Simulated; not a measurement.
**NiS: single point with PBE**

The system is NiS.

```
Ni S
1.0
     3.42500    0.00000    0.00000
    -1.71250    2.96614    0.00000
     0.00000    0.00000    5.34000
Ni S
2 2
Direct
  0.00000 0.00000 0.50000
  0.00000 0.00000 0.00000
  0.66667 0.33333 0.75000
  0.33333 0.66667 0.25000
```

```json
{"Program": "unnamed code", "Task": "single point", "Functional": "PBE", "Potentials or basis": "built-in PAW", "Cutoff": "420 eV (not typed: the program's choice for these potentials)", "k mesh": "12 × 12 × 7", "Occupations": "fermi-dirac, width 0.05 eV", "Spin": "collinear spin, ferromagnetic start", "Starting moments": "[1.0, 1.0, 0.0, 0.0] μB"}
```

| Property | Result |
| --- | --- |
| Pressure | -1.7 GPa |
| Band gap on the k mesh | none (metal or under the smearing width) |
| Net moment | 0.00 μB per cell |
| Absolute moment | 0.00 μB per cell |

Stress tensor (GPa, compression positive):
```
-0.46  0.00  0.00
 0.00 -0.46  0.00
 0.00  0.00 -4.18
```

Levels at points of the mesh, in eV from the Fermi level:
Spin up:
| k point | band 22 | band 23 | band 24 | band 25 | band 26 | band 27 |
| --- | --- | --- | --- | --- | --- | --- |
| (0.00, 0.00, 0.00) | -1.45 | -0.96 | -0.44 | 1.53 | 1.53 | 3.68 |
| (0.00, -0.50, 0.00) | -1.40 | -1.22 | -0.71 | 0.61 | 1.58 | 4.55 |
Spin down:
```
            k point  band 21  band 22  band 23  band 24  band 25  band 26  band 27  band 28
 (0.00, 0.00, 0.00)    -1.45    -1.45    -0.96    -0.44     1.53     1.53     3.68     4.31
(0.00, -0.50, 0.00)    -1.65    -1.40    -1.22    -0.71     0.61     1.58     4.55     4.82
```

Wall time 11 s on 2 threads of Arm Neoverse V2, on a shared host, peak memory 0.48 GiB.

Caveat: the starting moments weren't kept. With open d or f shells a metallic result of PBE can be an artefact of self-interaction; +U or a hybrid may open a gap.
